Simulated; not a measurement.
# CdTe: random displacements

Level of theory: DFT PBEsol, scalar-relativistic, plane waves, PAW. The runs took a 420 eV cutoff, a Γ-centred 4×4×4 mesh and Gaussian smearing (0.05 eV). Spin–orbit coupling is left out, which matters for the heavy elements here. No spin polarisation. Energies are free energies at this smearing, counted from the undisturbed cell; pressure is positive in compression.

Reference structure (relaxed at this level):

```
Cd Te
1.0
     6.48934    0.00000    0.00000
     0.00000   -6.48934    0.00000
     0.00000    0.00000   -6.48934
Cd Te
4 4
Direct
  0.00000 0.00000 0.00000
  0.50000 0.50000 0.00000
  0.50000 0.00000 0.50000
  0.00000 0.50000 0.50000
  0.75000 0.75000 0.75000
  0.25000 0.25000 0.75000
  0.25000 0.75000 0.25000
  0.75000 0.25000 0.25000
```

The atoms are displaced (Å, in the unstrained cell):

```csv
atom,ux,uy,uz
Cd1,-0.054,-0.047,0.018
Cd2,0.022,0.001,-0.011
Cd3,0.011,-0.038,-0.005
Cd4,-0.016,0.043,0.006
Te5,0.003,0.012,0.025
Te6,0.022,-0.005,0.007
Te7,-0.025,0.003,-0.026
Te8,0.036,0.031,-0.014
```

The cell is not strained.

**Question.** What are the energy change, the stress and the forces?

**Answer.** ΔE = 5.5 meV/atom; stress (xx, yy, zz, yz, xz, xy; compression positive) (0.04, 0.04, 0.07, 0.27, 0.27, -0.02) GPa; gap on the mesh 0.62 eV.
| atom | Fx (eV/Å) | Fy | Fz |
| --- | --- | --- | --- |
| Cd1 | 0.35 | 0.35 | 0.11 |
| Cd2 | -0.08 | -0.09 | -0.10 |
| Cd3 | -0.11 | 0.27 | 0.05 |
| Cd4 | 0.17 | -0.17 | -0.07 |
| Te5 | -0.02 | -0.03 | -0.09 |
| Te6 | -0.08 | -0.01 | -0.16 |
| Te7 | 0.09 | -0.10 | 0.19 |
| Te8 | -0.32 | -0.22 | 0.08 |

Cost: 1 run of about 0.29 core-minutes, on AMD EPYC 9R45 (Zen 5) (shared hosts).